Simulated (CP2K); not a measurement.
The system is Pb.

```xyz
1
Lattice="3.5002 0.0000 0.0000 1.7501 3.0313 0.0000 1.7501 1.0104 2.8579" Properties=species:S:1:pos:R:3 pbc="T T T"
Pb    0.0000    0.0000    0.0000
```

* Program: CP2K 2026.2
* Task: relaxation of cell and atoms
* Functional: PBE
* Potentials or basis: POTENTIAL_UZH Pb GTH-PBE-q4; TZVP-MOLOPT-PBE-GTH basis
* Density cutoff: 9184 eV
* k mesh: 7 × 7 × 7
* Occupations: fermi-dirac, width 0.05 eV
* Spin: no spin polarisation

At the start: pressure 3.9 GPa; volume 30.32 Å³/atom.

Q: Where does the relaxation end?

A: Over 6 steps the energy falls by 27.4 meV/atom and the volume is 32.83 Å³/atom (+8.3 %); space group R-3m (No. 166, to 0.05 Å).

The path:
| step | energy change (eV) | largest force (eV/Å) | volume (Å³) |
| --- | --- | --- | --- |
| 1 | 0.0000 | 0.0000 | 30.32 |
| 2 | -0.0018 | 0.0000 | 30.40 |
| 3 | -0.0271 | 0.0000 | 32.48 |
| 4 | -0.0274 | 0.0000 | 32.78 |
| 5 | -0.0274 | 0.0000 | 32.83 |
| 6 | -0.0274 | 0.0000 | 32.83 |

Final structure:
```xyz
1
Lattice="3.5737 0.0000 0.0000 1.7501 3.1161 0.0000 1.7501 1.0104 2.9479" Properties=species:S:1:pos:R:3 pbc="T T T"
Pb    0.0000    0.0000    0.0000
```

Caveat: the basis of atomic orbitals isn't converged, which shifts pressures, moduli and gaps; the run breaks the cell's symmetry a little.

The PBE cell relaxation behind this took 40 s of wall time on one thread of Arm Neoverse V1. The command was `OMP_NUM_THREADS=1 cp2k.psmp -i pb_vcrelax.inp -o pb_vcrelax.out`. The host was shared, so the time is rough.
